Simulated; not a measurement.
A crystal relaxed with r2SCAN in a PAW code has space group C2/m (No. 12) and a = 6.980 Å, b = 10.497 Å, c = 4.267 Å, β = 99.9°.

```json
{"atom": "Xx", "site": "2c", "x": "0.0000", "y": "0.0000", "z": "0.5000"}
{"atom": "Y", "site": "4g", "x": "0.5000", "y": "0.1761", "z": "0.0000"}
{"atom": "F", "site": "8j", "x": "0.8127", "y": "0.1398", "z": "0.9372"}
{"atom": "F", "site": "4i", "x": "0.6087", "y": "0.0000", "z": "0.2784"}
{"atom": "F", "site": "4h", "x": "0.5000", "y": "0.7587", "z": "0.5000"}
```

The r2SCAN gap is indirect, 7.98 eV (M to Γ), below the direct gap of 8.08 eV at Γ. HSE06 gives an indirect gap of 9.50 eV, from M to Γ; the least direct gap is 9.58 eV at Γ. PBE gives an indirect gap of 7.30 eV, from M to Γ; the least direct gap is 7.40 eV at Γ. Meshes: r2SCAN 4×4×6, HSE06 4×4×4, PBE 4×4×6. r2SCAN's ε∞ is 2.4, 2.5 and 2.4 along x, y and z.

Q: Which element is Xx?
A. Be
B. Ba
C. Mg
D. Sr

A: B. Xx is Ba: an 11-atom cell of BaY2F8 (C2/m) from a materials database. Ba is surrounded by 12 F at 2.72–2.92 Å; Y is surrounded by 8 F at 2.24–2.32 Å; F is surrounded by 2 Y at 2.28–2.32 Å and 2 Ba at 2.86–2.92 Å; F is surrounded by 2 Y at 2.26 Å and 1 Ba at 2.73 Å; F is surrounded by 2 Y at 2.24 Å and 1 Ba at 2.72 Å.

(Simulation; spin polarisation is off.)

The runs are scalar-relativistic, without spin-orbit coupling.

The meshes of the hybrids are coarse, so their gaps aren't converged to the digits shown.

For a response run the program warns that the ground state's bands aren't all converged, so ε∞ carries an extra error.

Timing: 7 timed runs behind this (inputs of 11 atoms) needed 9.3 to 64 s of wall time each (median 34 s), on one NVIDIA H100 GPU, with 2 threads of AMD EPYC 7R13 (Zen 3). Of these: PBE band structure, 9.3 s; r2SCAN single point, 10 s; PBE relaxation, 29 s; r2SCAN relaxation, 34 s; HSE06 single point, 64 s. Each time covers all that its run computed. The hosts were shared, and the program was a development build.
